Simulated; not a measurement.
Input of a run:

File input.yaml:

```yaml
crystal:
  lattice:
    - [2.1411642013, 1.236201728, 7.58498069]
    - [-2.1411642013, 1.236201728, 7.58498069]
    - [0.0, -2.472403456, 7.58498069]
  atoms:
    - { symbol: Bi, position: [0.0, 0.0, 0.0] }
    - { symbol: Tl, position: [0.5, 0.5, 0.5] }
    - { symbol: Se, position: [0.26119637, 0.26119637, 0.26119637] }
    - { symbol: Se, position: [0.73880363, 0.73880363, 0.73880363] }
hamiltonian:
  xc: lda
  pseudopotentials: { kind: paw }
kpoints:
  mp_grid: { grid: [7, 7, 7] }
  band_path:
    path:
      - [[0.0, 0.0, 0.0], [0.5, 0.0, 0.0], [0.5, 0.1843750321, -0.1843750321]]
      - [[0.8156249679, 0.5, 0.1843750321], [0.5, 0.5, 0.5], [0.0, 0.0, 0.0], [0.342187516, 0.0, -0.342187516]]
      - [[0.657812484, 0.342187516, 0.0], [0.5, 0.5, 0.0], [0.657812484, 0.657812484, 0.1843750321], [0.5, 0.5, 0.5]]
      - [[0.5, 0.0, 0.0], [0.8156249679, 0.342187516, 0.342187516]]
    npoints: 14
scf:
  occupations: { method: fermi_dirac, width: 0.05 }
  n_extra_bands: 10
output:
  forces: true
  stress: true
  eigenvalues: true
  fatbands: false
```

Potentials or basis: built-in PAW.

The run is started by

```console
$ dft run input.yaml --threads 2 --pin off --max-ram 5632MiB --backend cpu --events-out ev --progress --plain --runs-dir out
```

Task: Predict the pressure.

Result: -3.1 GPa.

Task: Estimate the band gap on the k mesh.

Result: 0.10 eV, direct.

Task: What does it give for the band gap along the path?

Result: 0.10 eV, direct.

Task: Predict the largest force.

Result: 0.029 eV/Å.

Stress tensor (GPa, compression positive):
```
-2.97  0.00  0.00
 0.00 -2.97  0.00
 0.00  0.00 -3.31
```

Caveat: spin-orbit coupling is left out, which as a rule narrows the gap of such compounds by several tenths of an eV; the PAW data sets come from PBE, with cores solved anew for the run's functional, which leaves a small shift of forces and pressure. As with any semilocal functional, this LDA gap is likely too small.

Timing: the LDA band structure behind this (4 atoms in its input) took 17 s of wall time on 2 threads of AMD EPYC (Zen 3), with a peak memory of 0.59 GiB. The host was shared with other jobs. The program was a development build.
